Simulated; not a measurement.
**What DFT gives for K2AgSb**

```yaml
crystal:
  lattice:
    - [5.28961, 4.20027, 0.00000]
    - [5.28961, -4.20027, 0.00000]
    - [0.00000, 0.00000, -6.36374]
  atoms:
    - { symbol: K, position: [0.68220, 0.97440, 0.76000] }
    - { symbol: K, position: [0.31780, 0.02560, 0.26000] }
    - { symbol: K, position: [0.97440, 0.68220, 0.24000] }
    - { symbol: K, position: [0.02560, 0.31780, 0.74000] }
    - { symbol: Ag, position: [0.50230, 0.50230, 0.00000] }
    - { symbol: Ag, position: [0.49770, 0.49770, 0.50000] }
    - { symbol: Sb, position: [0.23700, 0.76300, 0.75000] }
    - { symbol: Sb, position: [0.76300, 0.23700, 0.25000] }
```

Level: LDA, no spin polarisation; 420 eV; 4×4×4 Γ-centred mesh; fermi-dirac occupations (width 0.1 eV); the program, fixed geometry.

Formation energy: -0.37 eV an atom against the elements' usual phases (free molecules for gases, crystals otherwise, with no correction for O₂ or N₂), so it is bound against them; other compounds may still compete. Relaxing would lower it.
Electronic structure: The gap is 1.05 eV, indirect (the least direct gap found is 1.28 eV).
Charges: Bader charges in e: K +0.70, Ag -0.40, Sb -1.01. In the mean K gives up most and Sb takes most.
Contacts: Ag–Sb at 2.72 Å: least valence density 0.36 e/Å³ and ELF 0.41 there. Ag–Ag at 3.18 Å: least valence density 0.15 e/Å³ and ELF 0.17 there. K–Sb at 3.61 Å: least valence density 0.07 e/Å³ and ELF 0.06 there, a closed-shell (ionic or weak) contact. These are pseudo-fields; inside the PAW spheres they differ from the all-electron ones.
Stress: The pressure is -2.7 GPa (compression positive), so with the atoms held at these fractions the cell would first shrink. The principal stresses -3.2, -2.8, -1.9 GPa differ, so its shape would change too.
Forces: The largest is on Sb7 (and as large on other atoms): 0.46 eV/Å, components (0.00, 0.46, 0.00). It makes 36° with the line to a nearest neighbour, Ag5 at 2.72 Å, pointing towards it.

Origin: a database entry at a rescaled volume. Caveats: no spin-orbit coupling, which can shift this gap by tenths of an eV.

The run behind this (8 atoms in its input) needed 2.1 min (wall time) on one thread (processor not recorded). The program was a development build.
